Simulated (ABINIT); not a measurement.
# TaC (Fm-3m) in ABINIT: single point with r2SCAN

Aim: the single point of TaC with r2SCAN.

Everything below comes from runs of ABINIT 10.8.3 (patched build). Logs are shortened: lines on timing, memory, paths and dates and some standing lists are left out, and cuts for length are marked. The log counts tension as positive stress, the text compression.

## Step 1: The structure

Symmetry: Fm-3m, No. 225, cubic system. Conventional cell: a = 4.446 Å, b = 4.446 Å, c = 4.446 Å, α = 90.00°, β = 90.00°, γ = 90.00°. Around Ta (site symmetry m-3m) lie 6 C at 2.22 Å. C (site symmetry m-3m) is surrounded by 6 Ta at 2.22 Å.

## Step 2: Single point, r2SCAN

run.abi

```
pp_dirpath "./"
pseudos "Ta.GGA_PBE-JTH.xml, C.GGA_PBE-JTH.xml"

acell 3.1437967492 3.1437967492 3.1437967492 Angstrom
rprim
     0.0000000000     0.7071067812     0.7071067812
     0.7071067812     0.0000000000     0.7071067812
     0.7071067812     0.7071067812     0.0000000000
ntypat 2
znucl 73 6
natom 2
typat 1 2
xcart
     0.0000000000     0.0000000000     0.0000000000
     2.2230000000     2.2230000000     2.2230000000 Angstrom

ecut 23.0
pawecutdg 45.0

kptopt 1
ngkpt 8 8 8
nshiftk 1
shiftk 0.0 0.0 0.0

ixc -497498
usekden 1
pawxcdev 0

nband 13
occopt 3
tsmear 0.05 eV

nstep 100
tolvrs 1.0e-7

iomode 3
prtwf 0
prteig 0
prtebands 0
enunit 1
prtden 1
prtvha 1
prtvclmb 1
prtpot 1
```

Potentials or basis: JTH PAW PBE v2.0.

Run with:

```
abinit run.abi > log 2>&1
```

run.abo:

```text
.Version 10.8.3 of ABINIT
 Symmetries : space group Fm -3 m (#225); Bravais cF (face-center cubic)
================================================================================
 Values of the parameters that define the memory need of the present run
     intxc =       0    ionmov =       0      iscf =      17    lmnmax =      18
     lnmax =       6     mgfft =      27  mpssoang =       3    mqgrid =    3001
     natom =       2  nloc_mem =       2    nspden =       1   nspinor =       1
    nsppol =       1      nsym =      48    n1xccc =       1    ntypat =       2
    occopt =       3   xclevel =       2
       mpw =         799          nfft =       19683          nkpt =          29
 PAW method is used; the additional fine FFT grid is defined by:
   mgfftf=        36    nfftf =     46656
================================================================================
================================================================================

--------------------------------------------------------------------------------
------------- Echo of variables that govern the present computation ------------
--------------------------------------------------------------------------------
 -outvars: echo values of preprocessed input variables --------
            acell      5.9409148515E+00  5.9409148515E+00  5.9409148515E+00 Bohr
              amu      1.80947900E+02  1.20110000E+01
             ecut      2.30000000E+01 Hartree
           enunit           1
              ixc     -497498
         kptrlatt        8    0    0      0    8    0      0    0    8
          kptrlen      4.75273188E+01
            natom           2
            nband          13
            ngfft          27      27      27
          ngfftdg          36      36      36
             nkpt          29
            nstep         100
             nsym          48
           ntypat           2
           occopt           3
        pawecutdg      4.50000000E+01 Hartree
         pawxcdev           0
        prtebands           0
           prteig           0
          prtkden           1
           prtpot           1
         prtvclmb           1
           prtvha           1
            prtwf           0
            rprim      0.0000000000E+00  7.0710678120E-01  7.0710678120E-01
                       7.0710678120E-01  0.0000000000E+00  7.0710678120E-01
                       7.0710678120E-01  7.0710678120E-01  0.0000000000E+00
          spgroup         225
           tolvrs      1.00000000E-07
           tsmear      1.83746611E-03 Hartree
            typat      1  2
          usekden           1
           useylm           1
           xangst      0.0000000000E+00  0.0000000000E+00  0.0000000000E+00
                       2.2230000001E+00  2.2230000001E+00  2.2230000001E+00
            xcart      0.0000000000E+00  0.0000000000E+00  0.0000000000E+00
                       4.2008611780E+00  4.2008611780E+00  4.2008611780E+00
             xred      0.0000000000E+00  0.0000000000E+00  0.0000000000E+00
                       5.0000000000E-01  5.0000000000E-01  5.0000000000E-01
            znucl       73.00000    6.00000

================================================================================

 chkinp: Checking input parameters for consistency.

================================================================================
== DATASET  1 ==================================================================

--- !DatasetInfo
iteration_state: {dtset: 1, }
dimensions: {natom: 2, nkpt: 29, mband: 13, nsppol: 1, nspinor: 1, nspden: 1, mpw: 799, }
cutoff_energies: {ecut:  23.0, pawecutdg:  45.0, }
electrons: {nelect:   1.70000000E+01, charge:   0.00000000E+00, occopt:   3.00000000E+00, tsmear:   1.83746611E-03, }
meta: {optdriver: 0, ionmov: 0, optcell: 0, iscf: 17, paral_kgb: 0, }
...

 Real(R)+Recip(G) space primitive vectors, cartesian coordinates (Bohr,Bohr^-1):
 R(1)=  0.0000000  4.2008612  4.2008612  G(1)= -0.1190232  0.1190232  0.1190232
 R(2)=  4.2008612  0.0000000  4.2008612  G(2)=  0.1190232 -0.1190232  0.1190232
 R(3)=  4.2008612  4.2008612  0.0000000  G(3)=  0.1190232  0.1190232 -0.1190232
 Unit cell volume ucvol=  1.4826717E+02 bohr^3
 Angles (23,13,12)=  6.00000000E+01  6.00000000E+01  6.00000000E+01 degrees

 Coarse grid specifications (used for wave-functions):

 getcut: wavevector=  0.0000  0.0000  0.0000  ngfft=  27  27  27
         ecut(hartree)=     23.000   => boxcut(ratio)=   2.03017

 Fine grid specifications (used for densities):

 getcut: wavevector=  0.0000  0.0000  0.0000  ngfft=  36  36  36
         ecut(hartree)=     45.000   => boxcut(ratio)=   2.00668

--- Pseudopotential description ------------------------------------------------
- pspini: atom type   1  psp file is ./Ta.GGA_PBE-JTH.xml
 Pseudopotential format is: paw10
 basis_size (lnmax)=  6 (lmn_size= 18), orbitals=   0   0   1   1   2   2
 Spheres core radius: rc_sph= 2.41973345
 Shapefunction is SIN type: shapef(r)=[sin(pi*r/rshp)/(pi*r/rshp)]**2
 Radius for shape functions =  2.11065461
 Compensation charge density is not taken into account in XC energy/potential

- pspini: atom type   2  psp file is ./C.GGA_PBE-JTH.xml
 Pseudopotential format is: paw10
 basis_size (lnmax)=  4 (lmn_size=  8), orbitals=   0   0   1   1
 Spheres core radius: rc_sph= 1.50736703
 Shapefunction is SIN type: shapef(r)=[sin(pi*r/rshp)/(pi*r/rshp)]**2
 Radius for shape functions =  1.30052589
 Compensation charge density is not taken into account in XC energy/potential

   1.38181789E+03                                ecore*ucvol(ha*bohr**3)
--------------------------------------------------------------------------------

================================================================================

--- !BeginCycle
iteration_state: {dtset: 1, }
solver: {iscf: 17, nstep: 100, nline: 4, wfoptalg: 10, }
tolerances: {tolvrs: 1.00E-07, }
...

     iter   Etot(hartree)      deltaE(h)  residm     nres2
 ETOT  1  -20.470043439397    -2.047E+01 1.265E+01 5.631E+00
 ETOT  2  -22.837988157187    -2.368E+00 1.646E-01 1.242E+01
 ETOT  3  -22.812143098709     2.585E-02 6.584E-02 2.754E+00
 ETOT  4  -22.806547284532     5.596E-03 5.286E-02 7.908E-01
 ETOT  5  -22.804596959152     1.950E-03 5.360E-03 2.030E-02
 ETOT  6  -22.804891636886    -2.947E-04 5.142E-03 9.929E-03
 ETOT  7  -22.804905076031    -1.344E-05 2.456E-03 2.502E-03
 ETOT  8  -22.804898784568     6.291E-06 3.551E-03 7.321E-05
 ETOT  9  -22.804899426791    -6.422E-07 3.278E-04 4.914E-06
 ETOT 10  -22.804899445968    -1.918E-08 2.651E-04 1.625E-06
 ETOT 11  -22.804899447897    -1.929E-09 1.269E-04 3.585E-08

 At SCF step   11       nres2   =  3.59E-08 < tolvrs=  1.00E-07 =>converged.

Result for kinetic energy density :

--------------------------------------------------------------------------------
 Total kinetic energy density [Ha/Bohr^3]
)     Maximum=    7.8848E-01  at reduced coord.    0.5000    0.5000    0.5000
)     Minimum=    1.1062E-02  at reduced coord.    0.2500    0.2500    0.2500
   Integrated=    9.3047E+00
--------------------------------------------------------------------------------

 Cartesian components of stress tensor (hartree/bohr^3)
  sigma(1 1)= -1.72412120E-04  sigma(3 2)=  0.00000000E+00
  sigma(2 2)= -1.72412120E-04  sigma(3 1)=  0.00000000E+00
  sigma(3 3)= -1.72412120E-04  sigma(2 1)=  0.00000000E+00

--- !ResultsGS
iteration_state: {dtset: 1, }
comment   : Summary of ground state results
lattice_vectors:
- [  0.0000000,   4.2008612,   4.2008612, ]
- [  4.2008612,   0.0000000,   4.2008612, ]
- [  4.2008612,   4.2008612,   0.0000000, ]
lattice_lengths: [   5.94091,    5.94091,    5.94091, ]
lattice_angles: [ 60.000,  60.000,  60.000, ] # degrees, (23, 13, 12)
lattice_volume:   1.4826717E+02
convergence: {deltae: -1.929E-09, res2:  3.585E-08, residm:  1.269E-04, diffor: null, }
etotal    :  -2.28048994E+01
entropy   :   0.00000000E+00
fermie    :   1.92886270E-01
cartesian_stress_tensor: # hartree/bohr^3
- [ -1.72412120E-04,   0.00000000E+00,   0.00000000E+00, ]
- [  0.00000000E+00,  -1.72412120E-04,   0.00000000E+00, ]
- [  0.00000000E+00,   0.00000000E+00,  -1.72412120E-04, ]
pressure_GPa:   5.0725E+00
xred      :
- [  0.0000E+00,   0.0000E+00,   0.0000E+00, Ta]
- [  5.0000E-01,   5.0000E-01,   5.0000E-01,  C]
cartesian_forces: # hartree/bohr
- [ -0.00000000E+00,  -0.00000000E+00,  -0.00000000E+00, ]
[... 5 lines left out ...]
 ------------------------------------------------
 Atom  Sphere_radius  Integrated_density
    1        2.41973         10.70075869
    2        1.50737          2.51115793

================================================================================

 ----iterations are completed or convergence reached----

 Mean square residual over all n,k,spin=   36.932E-08; max=  12.689E-05
 reduced coordinates (array xred) for    2 atoms
       0.000000000000      0.000000000000      0.000000000000
       0.500000000000      0.500000000000      0.500000000000
 rms dE/dt=  0.0000E+00; max dE/dt=  0.0000E+00; dE/dt below (all hartree)
    1       0.000000000000      0.000000000000      0.000000000000
    2       0.000000000000      0.000000000000      0.000000000000

 cartesian coordinates (angstrom) at end:
    1      0.00000000000000     0.00000000000000     0.00000000000000
    2      2.22300000007384     2.22300000007384     2.22300000007384

 cartesian forces (hartree/bohr) at end:
[... 6 lines left out ...]
    2     -0.00000000000000    -0.00000000000000    -0.00000000000000
 frms,max,avg= 0.0000000E+00 0.0000000E+00   0.000E+00  0.000E+00  0.000E+00 e/A
 length scales=  5.940914851507  5.940914851507  5.940914851507 bohr
              =  3.143796749200  3.143796749200  3.143796749200 angstroms
 Fermi (or HOMO) energy (eV) =   5.24870   Average Vxc (eV)= -13.90472
 Eigenvalues (   eV  ) for nkpt=  29  k points:
 kpt#   1, nband= 13, wtk=  0.00195, kpt=  0.0000  0.0000  0.0000 (reduced coord)
 -65.84811  -31.37529  -31.37529  -31.37529  -10.69006    3.69059    3.69059    3.69059
   4.41832    4.41832    4.41832    5.66307    5.66307
 prteigrs : prtvol=0 or 1, do not print more k-points.

--- !EnergyTerms
iteration_state     : {dtset: 1, }
comment             : Components of total free energy in Hartree
kinetic             :  9.30470651293542E+00
hartree             :  7.69608305166034E+00
xc                  : -9.68829675124156E+00
Ewald energy        : -5.72222969877764E+01
psp_core            :  9.31978355418683E+00
local_psp           : -8.08062504120532E+00
PAW spherical_terms :  2.58660021036513E+01
internal            : -2.28046435577894E+01
'-kT*entropy'       : -2.62102629183252E-04
total_energy        : -2.28049056604186E+01
total_energy_eV     : -6.20553096228808E+02
...

--- !EnergyTermsDC
iteration_state     : {dtset: 1, }
comment             : '"Double-counting" decomposition of free energy'
band_energy         : -1.23252730714428E+01
Ewald energy        : -5.72222969877764E+01
psp_core            :  9.31978355418683E+00
xc_dc               : -1.09895643559570E+01
PAW spherical_terms :  4.84127135157218E+01
internal            : -2.28046373452676E+01
'-kT*entropy'       : -2.62102629183252E-04
total_energy_dc     : -2.28048994478967E+01
total_energy_dc_eV  : -6.20552927177477E+02
...

--- !EnergyTermsWithPAWCore
iteration_state     : {dtset: 1, }
comment             : 'Components of total free energy, including PAW core contributions'
Total energy        : -1.56435601140664E+04
Total energy DC     : -1.56435601078539E+04
Total energy (eV)   : -4.25682956526084E+05
Total energy DC (eV): -4.25682956357033E+05
...

 Cartesian components of stress tensor (hartree/bohr^3)
  sigma(1 1)= -1.72412120E-04  sigma(3 2)=  0.00000000E+00
  sigma(2 2)= -1.72412120E-04  sigma(3 1)=  0.00000000E+00
  sigma(3 3)= -1.72412120E-04  sigma(2 1)=  0.00000000E+00

-Cartesian components of stress tensor (GPa)         [Pressure=  5.0725E+00 GPa]
- sigma(1 1)= -5.07253970E+00  sigma(3 2)=  0.00000000E+00
- sigma(2 2)= -5.07253970E+00  sigma(3 1)=  0.00000000E+00
- sigma(3 3)= -5.07253970E+00  sigma(2 1)=  0.00000000E+00

== END DATASET(S) ==============================================================
================================================================================

 -outvars: echo values of variables after computation  --------
            acell      5.9409148515E+00  5.9409148515E+00  5.9409148515E+00 Bohr
           etotal     -2.2804899448E+01
            fcart     -0.0000000000E+00 -0.0000000000E+00 -0.0000000000E+00
                      -0.0000000000E+00 -0.0000000000E+00 -0.0000000000E+00
            rprim      0.0000000000E+00  7.0710678120E-01  7.0710678120E-01
                       7.0710678120E-01  0.0000000000E+00  7.0710678120E-01
                       7.0710678120E-01  7.0710678120E-01  0.0000000000E+00
           strten     -1.7241211993E-04 -1.7241211993E-04 -1.7241211993E-04
                       0.0000000000E+00  0.0000000000E+00  0.0000000000E+00
           xangst      0.0000000000E+00  0.0000000000E+00  0.0000000000E+00
                       2.2230000001E+00  2.2230000001E+00  2.2230000001E+00
             xred      0.0000000000E+00  0.0000000000E+00  0.0000000000E+00
                       5.0000000000E-01  5.0000000000E-01  5.0000000000E-01
 Calculation completed.
```

It took 61 s on 1 thread of Intel Xeon Platinum 8259CL at 2.50GHz (Skylake/Cascade Lake), shared host; peak memory 0.12 GiB.

Results:

```
Free energy                                           : -620.5529 eV
Pressure                                              : 5.1 GPa
Band gap on the k mesh                                : none (metal or under the smearing width)
Valence electrons inside the program's atomic spheres : Ta 10.70; C 2.51
```

Caveat: totals of a meta-GGA on PAW files have another zero than those of a GGA; the PAW data sets were made with another functional, which shifts forces and pressure a little.
